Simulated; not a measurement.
A crystal relaxed with r2SCAN has space group Pnma (No. 62) and a = 7.630 Å, b = 4.163 Å, c = 15.915 Å.

```csv
atom,site,x,y,z
La,4c,0.1459,0.2500,0.7953
La,4c,0.7643,0.2500,0.4559
Xx,4c,0.3715,0.2500,0.4329
Xx,4c,0.1463,0.2500,0.2196
Xx,4c,0.4883,0.7500,0.1094
```

With r2SCAN the gap is 1.35 eV and direct, at Γ. The HSE06 gap is direct at Γ: 1.76 eV. The PBE gap is direct at Γ: 1.04 eV. Meshes: r2SCAN 4×6×2, HSE06 2×4×2, PBE 4×6×2. r2SCAN's ε∞ is 6.7, 6.8 and 6.9 along x, y and z.

Question: Which element is Xx?
A. Te
B. O
C. Se
D. S

Answer: D. Xx is S: La2S3 (Pnma) from a database structure. Around La lie 8 S at 2.88–3.18 Å; around La lie 7 S at 2.89–3.09 Å; around S lie 5 La at 2.92–3.02 Å; around S lie 5 La at 2.88–3.06 Å; around S lie 5 La at 2.89–3.18 Å.

Spin-unpolarised throughout; all numbers are computed.

Spin-orbit coupling is left out.

The meshes of the hybrids are coarse, so their gaps aren't converged to the digits shown.

For a response run the program warns that the ground state's bands aren't all converged, so ε∞ carries an extra error.

Run times: 7 timed runs behind this (inputs of 20 atoms) took 11 s to 4.7 min of wall time each (median 19 s), on one NVIDIA H100 GPU, with 2 threads of AMD EPYC 7R13 (Zen 3). The hosts were shared with other jobs. The program was a development build.
